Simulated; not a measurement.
Input of a run:

File input.yaml:

```yaml
crystal:
  lattice:
    - [0.0, 2.92585, 2.92585]
    - [2.92585, 0.0, 2.92585]
    - [2.92585, 2.92585, 0.0]
  atoms:
    - { symbol: Hg, position: [0.0, 0.0, 0.0] }
    - { symbol: S, position: [0.75, 0.75, 0.75] }
hamiltonian:
  xc: pbe
  pseudopotentials: { kind: paw }
kpoints:
  mp_grid: { grid: [8, 8, 8] }
scf:
  occupations: { method: gaussian, width: 0.024 }
output:
  forces: true
  stress: true
  eigenvalues: true
```

Potentials or basis: built-in PAW.

Run with:

```sh
$ dft run input.yaml --threads 2 --pin off --max-ram 5632MiB --backend cpu --events-out ev --progress --plain --runs-dir out
```

**Question.** Predict the pressure.

**Answer.** 4.3 GPa.

**Question.** What does it give for the band gap on the k mesh?

**Answer.** None (metal or under the smearing width).

The run has no spin-orbit coupling, so splittings on Hg are missing.

The PBE single point behind this (2 atoms in its input) took 2.1 s of wall time on 2 threads of Intel Xeon at 2.5 GHz (Skylake/Cascade Lake), with a peak memory of 0.34 GiB. The host was shared, and the program was a development build.
